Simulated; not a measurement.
**ZrO2 under changes of volume**

One of the cells (11.730 Å³/atom); the others are scaled copies at fixed shape and fractional positions:

```
Zr O
1.0
     5.14870    0.00000    0.00000
     0.00000    5.20230    0.00000
    -0.84776    0.00000    5.25516
Zr O
4 8
Direct
  0.27620 0.46030 0.70900
  0.72380 0.96030 0.79100
  0.72380 0.53970 0.29100
  0.27620 0.03970 0.20900
  0.06940 0.16850 0.84630
  0.93060 0.66850 0.65370
  0.93060 0.83150 0.15370
  0.06940 0.33150 0.34630
  0.44900 0.74410 0.97920
  0.55100 0.24410 0.52080
  0.55100 0.25590 0.02080
  0.44900 0.75590 0.47920
```

- Program: an electronic-structure code
- Functional: revPBE
- Dispersion: D4
- Potentials or basis: built-in PAW
- Cutoff: 420 eV (not typed: the program's choice for these potentials)
- k mesh: 5 × 5 × 5
- Occupations: fermi-dirac, width 0.05 eV
- Spin: no spin polarisation

| volume (Å³/atom) | energy over the lowest point (meV/atom) | pressure (GPa) | gap on the mesh (eV) | largest force (eV/Å) |
| --- | --- | --- | --- | --- |
| 11.026 | 36.15 | 16.6 | 3.97 | 0.394 |
| 11.261 | 16.21 | 10.7 | 3.89 | 0.265 |
| 11.495 | 4.44 | 5.4 | 3.81 | 0.171 |
| 11.730 | 0.00 | 0.7 | 3.73 | 0.153 |
| 11.965 | 2.20 | -3.6 | 3.66 | 0.215 |
| 12.199 | ? | ? | ? | ? |
| 12.434 | 23.96 | -11.0 | 3.52 | 0.395 |

Problem. What does the run at 12.199 Å³/atom give?

Solution. Energy over the lowest point 10.40 meV/atom; pressure -7.5 GPa; gap on the mesh 3.59 eV; largest force 0.304 eV/Å.

Worked out: A Birch-Murnaghan fit of order 3 (a polynomial in V^(-2/3)) to the other rows has its minimum at 11.77 Å³/atom with B0 = V·E''(V) = 223 GPa and B' = 4.1 at fixed shape and positions, which overstates the stiffness. It gives 10.35 meV/atom at 12.199 Å³/atom, against the run's 10.40, and -dE/dV = -7.5 GPa, against -7.5. A straight line through the other rows of the gap, of slope -3.75 eV per unit of ln V, gives 3.59 eV, against the run's 3.59.

Energies are extrapolated to zero smearing.

Caveats: odd divisions of the mesh miss points on the zone boundary, where band edges often lie, so the gap on the mesh can be too wide; the PAW data sets come from PBE, with cores solved anew for the run's functional, which leaves a small shift of forces and pressure.

A mesh can miss the band edges. Spin-orbit coupling on Zr is left out.

Timing: 7 timed runs behind this (revPBE+D4 single point; inputs of 12 atoms) took 5.2 to 8.8 s of wall time each (median 5.4 s), on 2 threads of Intel Xeon 6975P-C (Granite Rapids). Launch command: `dft run input.yaml --threads 2 --pin off --max-ram 5120MiB --backend cpu --events-out ev --progress --plain --runs-dir out`. The hosts were shared with other jobs. The program was a development build.
